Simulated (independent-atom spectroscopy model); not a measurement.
BaAgSeF: electron mean free paths

Material: BaAgSeF, density 6.143 g/cm³ (from a DFT-relaxed cell). Computed with TPP-2M (inelastic) and free-atom Dirac partial waves (elastic, transport); the effective attenuation length for overlayers is L = λ(1 − 0.738 ω) with albedo ω = λ/(λ + λ_tr). The TPP-2M gap parameter is set to 0, which shortens the paths if the solid is an insulator. Both formulas are extrapolated above 2 keV.

TPP-2M valence count per formula unit: 26; free-electron plasmon energy 19.6 eV.

| energy (eV) | inelastic λ (nm) | elastic (nm) | transport (nm) | albedo | attenuation length (nm) |
| --- | --- | --- | --- | --- | --- |
| 100 | 0.500 | 0.338 | 1.11 | 0.310 | 0.386 |
| 148 | 0.577 | 0.415 | 1.33 | 0.303 | 0.448 |
| 300 | 0.845 | 0.585 | 1.86 | 0.312 | 0.650 |
| 500 | 1.18 | 0.748 | 2.79 | 0.298 | 0.923 |
| 3570 | 5.36 | 2.20 | 30.5 | 0.150 | 4.77 |
| 5000 | 7.08 | 2.69 | 49.3 | 0.126 | 6.42 |
| 8000 | 10.5 | 3.64 | 100 | 0.095 | 9.76 |
| 10000 | 12.7 | 4.20 | 140 | 0.083 | 11.9 |
